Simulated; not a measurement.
Write a Python script for the program, Python API that makes a charge-density difference against the sublattices of CaPd₂, space group Fd-3m. Settings (first run): PBEsol, PAW, cutoff 460 eV, 5×5×5 k-points, Methfessel-Paxton smearing of 0.1 eV, D3BJATM dispersion.

```
CELL_PARAMETERS angstrom
0.00000 3.83964 3.83964
3.83964 0.00000 3.83964
3.83964 3.83964 0.00000
ATOMIC_POSITIONS crystal
Ca 0.75000 0.75000 0.75000
Ca 0.50000 0.50000 0.50000
Pd 0.12500 0.62500 0.12500
Pd 0.12500 0.12500 0.62500
Pd 0.62500 0.12500 0.12500
Pd 0.12500 0.12500 0.12500
```

`run_drho.py`:
```python
"""Density of CaPd2 less that of its sublattices."""

import warnings

import dft as az
import numpy as np

VECTORS = np.array([
    [0.0, 3.83963953, 3.83963953],
    [3.83963953, 0.0, 3.83963953],
    [3.83963953, 3.83963953, 0.0],
])
SITES = [
    ("Ca", [0.75, 0.75, 0.75]),
    ("Ca", [0.5, 0.5, 0.5]),
    ("Pd", [0.125, 0.625, 0.125]),
    ("Pd", [0.125, 0.125, 0.625]),
    ("Pd", [0.625, 0.125, 0.125]),
    ("Pd", [0.125, 0.125, 0.125]),
]


def on_lattice(cell):
    crystal = az.Crystal(lattice=az.Lattice.of(cell))
    for symbol, position in SITES:
        crystal = crystal.atom(symbol, position)
    return crystal

warnings.simplefilter("ignore", az.DeckWarning)

# same cell, cutoff and mesh for the crystal and its parts
def solve(crystal):
    return (
        crystal.calculation()
        .occupations("methfessel_paxton")
        .functional(az.Functional.PBESOL, dispersion="d3bjatm")
        .mixing("msr1", preconditioner="local_kerker")
        .basis(460, grid_basis="typed")
        .kpoints(5, 5, 5)
        .density()
        .run(threads=1)
    )


whole = solve(on_lattice(VECTORS))
difference = whole.density().channels[0].density_e_per_ang3.copy()
binding = whole.report["free_energy_ev"]
for element in ["Ca", "Pd"]:
    part = az.Crystal(lattice=az.Lattice.of(VECTORS))
    for symbol, position in SITES:
        if symbol == element:
            part = part.atom(symbol, position)
    alone = solve(part)
    difference -= alone.density().channels[0].density_e_per_ang3
    binding -= alone.report["free_energy_ev"]
    print(f"{element} sublattice: {alone.report['n_electrons']:g} electrons, {alone.report['n_iterations']} iterations")

voxel = abs(np.linalg.det(VECTORS)) / difference.size
print(f"energy of the crystal less its unpolarised sublattices: {binding / len(SITES):.4f} eV/atom")
print(f"net charge of the difference {difference.sum() * voxel:.5f} e, charge rearranged {0.5 * np.abs(difference).sum() * voxel:.3f} e")
print(f"extremes {difference.min():.4f} and {difference.max():.4f} e/A^3")
for (symbol, position) in SITES:
    index = tuple(int(round(p * n)) % n for p, n in zip(position, difference.shape))
    print(f"  change of the pseudo-density at the grid point nearest {symbol}: {difference[index]:+.4f} e/A^3")
profile = difference.mean(axis=(0, 1))
print("planar mean along the third vector:", np.round(profile[:: max(len(profile) // 12, 1)], 4))
```

```console
$ python run_drho.py
Ca sublattice: 20 electrons, 6 iterations
Pd sublattice: 72 electrons, 6 iterations
energy of the crystal less its unpolarised sublattices: -2.1236 eV/atom
net charge of the difference 0.00000 e, charge rearranged 0.945 e
extremes -0.2453 and 0.2215 e/A^3
  change of the pseudo-density at the grid point nearest Ca: -0.0351 e/A^3
  change of the pseudo-density at the grid point nearest Ca: -0.0351 e/A^3
  change of the pseudo-density at the grid point nearest Pd: +0.0133 e/A^3
  change of the pseudo-density at the grid point nearest Pd: +0.0133 e/A^3
  change of the pseudo-density at the grid point nearest Pd: +0.0133 e/A^3
  change of the pseudo-density at the grid point nearest Pd: +0.0133 e/A^3
planar mean along the third vector: [-0.0041 -0.0082  0.0002 -0.0099  0.0052  0.0089  0.0033  0.0026 -0.0123
 -0.0038  0.0015  0.0055  0.0091  0.0012]
```

Reading the output:
- The settings weren't tested for convergence.
- Dispersion corrections can be off by several per cent in the lattices of metals, and by several GPa in the pressure at a fixed cell.
- The mesh is modest for a metal, so energies can be off by several to tens of meV an atom and pressures by half a GPa or more; differences at equal mesh fare better.
- The fields are valence quantities on the plane-wave grid; their values near the nuclei depend on the potentials.
- The structure comes from a database of computed cells and needn't be a stable or known phase.
- Charge moved counts every rearrangement, bonding and polarisation too, and is no transfer between atoms; the bare sublattices are artificial references. Values near the nuclei depend on the potentials.
- It ran for 7.8 s on 1 thread of Arm Neoverse V1, on a shared host, peak memory 0.43 GiB.
